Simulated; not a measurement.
Structure: a 4-atom cell of CsICl2 (R-3m) from a materials database, at its r2SCAN minimum. Cs is surrounded by 8 Cl at 3.67–3.70 Å; I is surrounded by 2 Cl at 2.56 Å; Cl is surrounded by 1 I at 2.56 Å and 4 Cs at 3.67–3.70 Å.

Space group R-3m:H (No. 166). a = 6.352 Å, b = 6.352 Å, c = 12.458 Å, α = 90.00°, β = 90.00°, γ = 120.00°
```json
{"atom": "Cs", "site": "3a", "symmetry": "-3m", "x": "0.0000", "y": "0.0000", "z": "0.0000"}
{"atom": "I", "site": "3b", "symmetry": "-3m", "x": "0.3333", "y": "0.6667", "z": "0.1667"}
{"atom": "Cl", "site": "6c", "symmetry": "3m", "x": "0.3333", "y": "0.6667", "z": "0.3722"}
```

4 runs of a plane-wave code on this cell differ in the functional (and in the settings that go with it). Levels are in eV from each run's valence top; v1 is the last filled band, c1 the first empty one.

Run A, mean stress 0.0 GPa (compression positive):
```tsv
point	v5	v3	v1	c1	c2	c3
Γ	-2.15	-1.80	-0.88	2.99	5.57	5.91
T	-1.63	-1.47	-0.11	2.70	7.17	7.56
H₂	-1.78	-1.48	-0.16	2.69	6.66	7.08
```

Run B, mean stress +0.1 GPa (compression positive):
```tsv
point	v5	v3	v1	c1	c2	c3
Γ	-2.03	-1.91	-0.94	4.62	6.78	7.31
T	-1.61	-1.46	-0.12	4.28	8.44	8.87
H₂	-1.94	-1.58	-0.17	4.26	8.02	8.44
```

Run C, mean stress -0.1 GPa (compression positive):
```tsv
point	v5	v3	v1	c1	c2	c3
Γ	-2.01	-1.95	-0.96	5.02	7.16	7.69
T	-1.64	-1.43	-0.12	4.67	8.85	9.25
H₂	-1.98	-1.55	-0.17	4.65	8.41	8.84
```

Run D, mean stress +0.8 GPa (compression positive):
```tsv
point	v5	v3	v1	c1	c2	c3
Γ	-2.13	-1.73	-0.86	2.68	4.88	5.44
T	-1.63	-1.42	-0.11	2.38	6.44	6.96
H₂	-1.73	-1.42	-0.16	2.37	6.10	6.50
```

**Question.** Match the runs to PBE, r2SCAN, DDH-PBE0, PBE0.

**Answer.** A is r2SCAN, B is PBE0, C is DDH-PBE0, D is PBE. In order of the gap: PBE 2.21, r2SCAN 2.54, PBE0 4.08, DDH-PBE0 4.46 eV.

Calculated for a static, non-magnetic cell.

Spin-orbit coupling is left out, which matters wherever the heavy atoms make up the band edges.

The stress of a hybrid is loosely converged in these runs.

The meshes of the hybrids are coarse, so their gaps aren't converged to the digits shown.

Cost: 7 timed runs behind this (inputs of 4 atoms) took 4.8 s to 2.9 min of wall time each (median 16 s), on 2 threads of Intel Xeon 6975P-C (Granite Rapids). Of these: PBE band structure, 4.8 s; r2SCAN single point, 7.1 s; PBE relaxation, 9.5 s; r2SCAN relaxation, 16 s; PBE0 single point, 1.9 min. Launch command: `dft run input.yaml --threads 2 --pin off --max-ram 2211MiB --backend cpu --events-out ev --progress --plain --runs-dir out`. The times give a sense of scale, and aren't a controlled comparison. The hosts were shared, and the program was a development build.
